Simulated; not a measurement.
Method: DFT PBE, scalar-relativistic, plane waves, PAW. All cells share a 420 eV cutoff and Γ-centred k meshes spaced at most about 0.3 Å⁻¹ (2π included). No spin polarisation.

Temperature and zero-point effects are left out.

Problem. Which of these relaxed structures of LiCl is the lowest in energy?
A.

Space group P4/mmm (No. 123). a = 3.433 Å, b = 3.433 Å, c = 5.286 Å, α = 90.00°, β = 90.00°, γ = 90.00°
```
atom  site  symmetry       x       y       z
  Li    1a     4/mmm  0.0000  0.0000  0.0000
  Cl    1c     4/mmm  0.5000  0.5000  0.0000
```

B.

Space group R-3m:H (No. 166). a = 4.041 Å, b = 4.041 Å, c = 21.366 Å, α = 90.00°, β = 90.00°, γ = 120.00°
```json
{"atom": "Li", "site": "6c", "symmetry": "3m", "x": "0.6667", "y": "0.3333", "z": "0.2165"}
{"atom": "Cl", "site": "6c", "symmetry": "3m", "x": "0.0000", "y": "0.0000", "z": "0.2330"}
```

Solution. B. The other, A, lies 93 meV/atom higher. Counting Cl atoms around Li (those within 1.25 times the shortest such distance or 1.15 times the sum of covalent radii): B has Li 4; A has Li 4. Both come from invented guesses. The lowest form computed isn't among them: it has the wurtzite type, space group P6_3mc (No. 186), 21.0 Å³/atom, is reached from a Materials Project cell and lies 37 meV/atom below the best shown.

Weakly bound directions are ill-defined at this level, which has no dispersion term (R-3m, P4/mmm), and this can change margins and order among such cells. Cells relaxed within their symmetry can be saddle points. Some structure types and database cells were kept out of the candidates from the start, so a known form may be missing.
